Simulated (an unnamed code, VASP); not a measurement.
## MgO2: VASP beside the unnamed code

File INCAR:

```
SYSTEM = MgO2
PREC = Accurate
ENCUT = 900
EDIFF = 1E-6
ISMEAR = -1
SIGMA = 0.05
LREAL = .FALSE.
LASPH = .TRUE.
NELM = 80
ALGO = Fast
ISIF = 2
LWAVE = .FALSE.
LCHARG = .FALSE.
GGA = PE
```

Contents of KPOINTS:

```
Automatic mesh
0
G
  6 6 6
  0 0 0
```

POSCAR

```
MgO2
1.0
    4.8286124700      0.0000000000      0.0000000000
    0.0000000000      4.8286124700      0.0000000000
    0.0000000000      0.0000000000      4.8286124700
Mg O
4 8
Direct
    0.0000000000      0.0000000000      0.0000000000
    0.5000000000      0.0000000000      0.5000000000
    0.5000000000      0.5000000000      0.0000000000
    0.0000000000      0.5000000000      0.5000000000
    0.5894244400      0.9105755600      0.0894244400
    0.9105755600      0.0894244400      0.5894244400
    0.0894244400      0.5894244400      0.9105755600
    0.4105755600      0.4105755600      0.4105755600
    0.5894244400      0.5894244400      0.5894244400
    0.9105755600      0.4105755600      0.0894244400
    0.0894244400      0.9105755600      0.4105755600
    0.4105755600      0.0894244400      0.9105755600
```

File KPOINTS_OPT:

```
path GXMGRX,MR
10
line-mode
reciprocal
 0.0000000000  0.0000000000  0.0000000000  G
 0.0000000000  0.5000000000  0.0000000000  X

 0.0000000000  0.5000000000  0.0000000000  X
 0.5000000000  0.5000000000  0.0000000000  M

 0.5000000000  0.5000000000  0.0000000000  M
 0.0000000000  0.0000000000  0.0000000000  G

 0.0000000000  0.0000000000  0.0000000000  G
 0.5000000000  0.5000000000  0.5000000000  R

 0.5000000000  0.5000000000  0.5000000000  R
 0.0000000000  0.5000000000  0.0000000000  X

 0.5000000000  0.5000000000  0.0000000000  M
 0.5000000000  0.5000000000  0.5000000000  R
```

The input input.yaml:

```yaml
crystal:
  lattice:
    - [4.82861247, 0.0, 0.0]
    - [0.0, 4.82861247, 0.0]
    - [0.0, 0.0, 4.82861247]
  atoms:
    - { symbol: Mg, position: [0.0, 0.0, 0.0] }
    - { symbol: Mg, position: [0.5, 0.0, 0.5] }
    - { symbol: Mg, position: [0.5, 0.5, 0.0] }
    - { symbol: Mg, position: [0.0, 0.5, 0.5] }
    - { symbol: O, position: [0.58942444, 0.91057556, 0.08942444] }
    - { symbol: O, position: [0.91057556, 0.08942444, 0.58942444] }
    - { symbol: O, position: [0.08942444, 0.58942444, 0.91057556] }
    - { symbol: O, position: [0.41057556, 0.41057556, 0.41057556] }
    - { symbol: O, position: [0.58942444, 0.58942444, 0.58942444] }
    - { symbol: O, position: [0.91057556, 0.41057556, 0.08942444] }
    - { symbol: O, position: [0.08942444, 0.91057556, 0.41057556] }
    - { symbol: O, position: [0.41057556, 0.08942444, 0.91057556] }
hamiltonian:
  xc: pbe
  pseudopotentials: { kind: paw }
kpoints:
  mp_grid: { grid: [6, 6, 6] }
  band_path:
    path:
      - [[0.0, 0.0, 0.0], [0.0, 0.5, 0.0], [0.5, 0.5, 0.0], [0.0, 0.0, 0.0], [0.5, 0.5, 0.5], [0.0, 0.5, 0.0]]
      - [[0.5, 0.5, 0.0], [0.5, 0.5, 0.5]]
    npoints: 10
scf:
  occupations: { method: fermi_dirac, width: 0.05 }
  n_extra_bands: 30
output:
  forces: true
  stress: true
  eigenvalues: true
  fatbands: false
```

The cell is a database's computed one.

Alike in both runs: task band structure; functional PBE; k mesh 6 × 6 × 6; occupations fermi-dirac, width 0.05 eV; no spin polarisation.

```csv
,VASP,unnamed code
version,VASP 6.6.1,unnamed code
potentials or method,"VASP PAW PBE potentials, release 64 (Mg, O_h)",unnamed-code PAW
plane-wave cutoff (eV),900,420
valence electrons in the cell,56,88
```

|  | VASP | unnamed code | unnamed code less VASP |
| --- | --- | --- | --- |
| gap on the k mesh at the Fermi level (eV) | 3.98 | 3.98 | +0.004 |
| least direct gap on the mesh (eV) | 4.10 | 4.11 | +0.004 |
| gap along the band path (eV) | 3.96 | 3.97 | +0.007 |
| rms of the force components (eV/Å) | 0.023 | 0.038 | +0.0153 |

Atom by atom the forces differ by 0.015 eV/Å (rms over components). The two sets of potentials don't hold the same shells in valence.

 PBE gaps usually lie below the measured ones, often by a third to a half.

How long it took:

|  | VASP | unnamed code |
| --- | --- | --- |
| wall time | not given | 2 s |
| run on | 1 core | 4 threads |
| processor | Intel Xeon Platinum 8488C (Sapphire Rapids) | AMD EPYC 9R45 (Zen 5) |
| launch command | `mpirun -np 1 vasp_std > vasp.out` | `dft run input.yaml --threads 4 --pin off --max-ram 11264MiB --backend cpu --events-out ev --progress --plain --runs-dir out` |

Each time is that of a single run on a shared host, so it is rough. A run may also have computed things that aren't shown. The unnamed code was a development build.
